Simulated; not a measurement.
Rough cost of magnetic runs on GdNi (Cmcm), 2 threads of Arm Neoverse V2, on a shared host.

```yaml
crystal:
  lattice:
    - [1.88900, -5.18250, 0.00000]
    - [1.88900, 5.18250, 0.00000]
    - [0.00000, 0.00000, 4.22100]
  atoms:
    - { symbol: Gd, position: [0.86000, 0.14000, 0.25000] }
    - { symbol: Gd, position: [0.14000, 0.86000, 0.75000] }
    - { symbol: Ni, position: [0.57200, 0.42800, 0.25000] }
    - { symbol: Ni, position: [0.42800, 0.57200, 0.75000] }
```

| run | functional, mesh | k points solved | bands | iterations | wall time (s) | peak memory (GiB) |
| --- | --- | --- | --- | --- | --- | --- |
| PAW: no spin polarisation | PBE, 7×7×6 | 64 | 48 | 45 | 20 | 0.5 |
| LAPW: parallel moments | PBE, 7×7×6 | 64 | 75 | 14 | 120 | 1.3 |
| PAW: parallel moments | PBE, 7×7×6 | 64 | 54 | 14 | 30 | 0.74 |
| PAW: start Gd1↑ Gd2↑ Ni3↑ Ni4↓ | PBE, 7×7×6 | 64 | 54 | 16 | 55 | 0.69 |
| LAPW: start Gd1↑ Gd2↓ Ni3↑ Ni4↑ | PBE, 7×7×6 | 64 | 75 | 17 | 290 | 1.3 |
| PAW: start Gd1↑ Gd2↑ Ni3↓ Ni4↓ | PBE, 7×7×6 | 64 | 54 | 14 | 28 | 0.71 |
| PAW: start Gd1↑ Gd2↓ Ni3↓ Ni4↑ | PBE, 7×7×6 | 64 | 54 | 15 | 55 | 0.72 |
| PAW: start Gd1↑ Gd2↓ Ni3↑ Ni4↑ | PBE, 7×7×6 | 64 | 54 | 17 | 57 | 0.71 |
| LAPW: start Gd1↑ Gd2↑ Ni3↓ Ni4↓ | PBE, 7×7×6 | 64 | 75 | 13 | 120 | 1.3 |

Runs with the default search for lower states can spend part of their time in further cycles.
